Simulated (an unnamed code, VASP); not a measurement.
Two plane-wave programs on HCl

```
CELL_PARAMETERS angstrom
0.00000 2.72746 2.91099
2.56433 0.00000 2.91099
2.56433 2.72746 0.00000
ATOMIC_POSITIONS crystal
Cl 0.50000 0.50000 0.50000
H 0.00000 0.00000 0.00000
```

Change from the starting cell: volume scaled by 1.06.

Alike in both runs: task single point; functional PBE; k mesh 9 × 9 × 9; occupations fermi-dirac, width 0.05 eV; no spin polarisation.

|  | VASP | unnamed code |
| --- | --- | --- |
| version | VASP 6.6.1 | unnamed code |
| potentials or method | VASP PAW PBE potentials, release 64 (Cl, H) | unnamed-code PAW |
| plane-wave cutoff (eV) | 520 | 420 |
| valence electrons in the cell | 8 | 8 |

The unnamed code gave:

| Quantity | Value |
| --- | --- |
| gap on the k mesh at the Fermi level (eV) | none |
| pressure (GPa) | -9.0 |
| largest component of the traceless stress (GPa) | 4.95 |

Question: Estimate VASP's values.

Answer: gap on the k mesh at the Fermi level (eV): none; pressure (GPa): -9.0; largest component of the traceless stress (GPa): 4.97.

A gap of «none» marks a metal or a gap that the smearing closes.

Time and hardware:

- unnamed code: 1.6 s of wall time on 2 threads of an Arm Neoverse V1, started by `dft run input.yaml --threads 2 --pin off --max-ram 5120MiB --backend cpu --events-out ev --progress --plain --runs-dir out`.

Each time is that of a single run on a host shared with other jobs, which can slow it. A run may also have computed things that aren't shown. The unnamed code was a development build.
